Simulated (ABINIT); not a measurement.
Here is an ABINIT 10.8.3 (patched build) calculation.

File run.abi:

```
# Datasets: ground state, then fixed potential
ndtset 2

# Pseudopotentials
pp_dirpath "./"
pseudos "Ta.GGA_PBE-dft.xml, N.GGA_PBE-dft.xml"

# Structure
acell 5.9097083415 5.9097083415 5.9097083415
rprim
     0.0000000000     0.7071067812     0.7071067812
     0.7071067812     0.0000000000     0.7071067812
     0.7071067812     0.7071067812     0.0000000000
ntypat 2
znucl 73 7
natom 2
typat 1 2
xred
     0.5000000000     0.5000000000     0.5000000000
     0.0000000000     0.0000000000     0.0000000000

# Plane-wave basis
ecut 19.0
pawecutdg 38.0
pawovlp 30

# Exchange and correlation
ixc -497498
usekden 1
pawxcdev 0

# Bands and occupations
occopt 3
tsmear 0.00183747

# SCF cycle
nstep 100

# Output
iomode 3
prtwf 0
prteig 0
prtebands 0
enunit 1
prtden1 1
prtkden1 1

# Dataset 1
kptopt1 1
ngkpt1 10 10 10
nshiftk1 1
shiftk1 0.0 0.0 0.0
nband1 13
tolvrs1 1.0e-7

# Dataset 2: bands along G-X-W-K-G-L-U-W-L-K
iscf2 -2
getden2 1
getkden2 1
nband2 19
nbdbuf2 4
tolwfr2 1.0e-11
kptopt2 -9
ndivsm2 6
prteig2 1
prtvol2 -3
kptbounds2
     0.0000000000     0.0000000000     0.0000000000
     0.5000000000     0.0000000000     0.5000000000
     0.5000000000     0.2500000000     0.7500000000
     0.3750000000     0.3750000000     0.7500000000
     0.0000000000     0.0000000000     0.0000000000
     0.5000000000     0.5000000000     0.5000000000
     0.6250000000     0.2500000000     0.6250000000
     0.5000000000     0.2500000000     0.7500000000
     0.5000000000     0.5000000000     0.5000000000
     0.3750000000     0.3750000000     0.7500000000
```

Potentials or basis: unnamed-code PAW PBE default generated set, frozen core.

Run with:

```bash
$ mpirun --bind-to none -np 4 abinit run.abi > log 2>&1
```

Predict the band gap on the k mesh.

none (metal or under the smearing width).

Estimate the pressure.

-6.6 GPa.

Levels at the corners of the path, in eV from the Fermi level:
| point | band 7 | band 8 | band 9 | band 10 | band 11 | band 12 |
| --- | --- | --- | --- | --- | --- | --- |
| Γ | -4.11 | -4.11 | -2.13 | -2.13 | -2.13 | 0.14 |
| X | -5.51 | -4.97 | -4.97 | 2.17 | 3.43 | 3.43 |
| W | -7.14 | -7.14 | -0.23 | -0.23 | 3.44 | 4.04 |
| K | -7.20 | -6.48 | -2.27 | 2.43 | 2.48 | 4.58 |
| Γ | -4.11 | -4.11 | -2.13 | -2.13 | -2.13 | 0.14 |
| L | -7.86 | -7.86 | 1.85 | 1.85 | 1.98 | 3.96 |
| U | -7.20 | -6.48 | -2.27 | 2.43 | 2.48 | 4.58 |
| W | -7.14 | -7.14 | -0.23 | -0.23 | 3.44 | 4.04 |
| L | -7.86 | -7.86 | 1.85 | 1.85 | 1.98 | 3.96 |
| K | -7.20 | -6.48 | -2.27 | 2.43 | 2.48 | 4.58 |

Caveat: the PAW data sets were made with another functional, which shifts forces and pressure a little; spin-orbit coupling is left out, which moves the levels of the heavy elements; the atomic spheres overlap.

The r2SCAN band structure behind this (2 atoms in its input) needed 33 s (wall time) on 4 MPI ranks of Intel Xeon 6975P-C (Granite Rapids). The host was shared with other jobs, which can slow a run.
